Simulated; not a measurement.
## RbCl: computed properties

The calculation used DFT r2SCAN, scalar-relativistic, plane waves, PAW.

Settings: cutoff 500 eV, Γ-centred mesh 6×6×6 on the computed 2-atom cell, Gaussian smearing of 0.02 eV; no spin polarisation.

The structure is relaxed at this level of theory with its symmetry kept. This CsCl-type form isn't the usual stable structure of the compound.

```xyz
2
Lattice="3.9343 0.0000 0.0000 0.0000 3.9343 0.0000 0.0000 0.0000 3.9343" Properties=species:S:1:pos:R:3 pbc="T T T"
Rb    0.0000    0.0000    0.0000
Cl    1.9672    1.9672    1.9672
```

Q: Formation energy from the elements' standard states (uncorrected)?

A: -2.204 eV/atom.

Q: Generalised Kohn–Sham band gap?

A: 5.75 eV, indirect from M to Γ.

Q: Löwdin character of the top 1 eV of the valence band?

A: Cl 3p 97 %.

Q: Löwdin character of the lowest 1 eV of the conduction band?

A: Rb 5s 74 %, Cl 3s 15 %.

Q: Electron masses at the edge by Cartesian direction of the standard setting (m_e; degenerate bands sorted by energy; no spin-orbit coupling)?

A: x: 0.38; y: 0.38; z: 0.38.

Q: Hole masses at the edge by Cartesian direction of the standard setting (m_e; degenerate bands sorted by energy; no spin-orbit coupling)?

A: x: 0.65; y: 4.7; z: 4.7.

Q: Bulk modulus?

A: 20.6 GPa.

Q: Its pressure derivative?

A: 5.1.

Q: Bader charges (e)?

A: Rb (1 in the cell) 0.86, Cl (1 in the cell) -0.86.

Cost: 8 runs of about 0.68 core-minutes in all, on Arm Neoverse V2 (shared hosts).